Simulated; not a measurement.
The system is CaSi3Ir.

```
Ir Ca Si
1.0
    -2.09450    2.09450    4.94328
     2.09450   -2.09450    4.94328
     2.09450    2.09450   -4.94328
Ir Ca Si
1 1 3
Direct
  0.64712 0.64712 0.00000
  0.99997 0.99997 0.00000
  0.75904 0.25904 0.50000
  0.25904 0.75904 0.50000
  0.40895 0.40895 0.00000
```

The cell is a database's computed one.

Base run:

- Program: an electronic-structure code
- Functional: revPBE
- Potentials or basis: built-in PAW
- Cutoff: 420 eV (not typed: the program's choice for these potentials)
- k mesh: 7 × 7 × 7
- Occupations: fermi-dirac, width 0.05 eV
- Spin: no spin polarisation

Its results: band gap on the k mesh none (metal or under the smearing width); pressure 3.4 GPa; largest force 0.124 eV/Å.

Q: The run is repeated on the same cell with these changes: functional from revPBE to BLYP. What comes out?

A: Band gap on the k mesh none (metal or under the smearing width); pressure 7.0 GPa; largest force 0.206 eV/Å.

Caveats: spin-orbit coupling is left out, which moves the levels of the heavy elements; the PAW data sets come from PBE, with cores solved anew for the run's functional, which leaves a small shift of forces and pressure.

Wall-clock times with 5 atoms in the input: BLYP band structure, 23 s; revPBE band structure, 33 s. They ran on 2 threads of Arm Neoverse V1. This isn't a like-for-like benchmark. The hosts were shared, so the times are rough. The program was a development build.
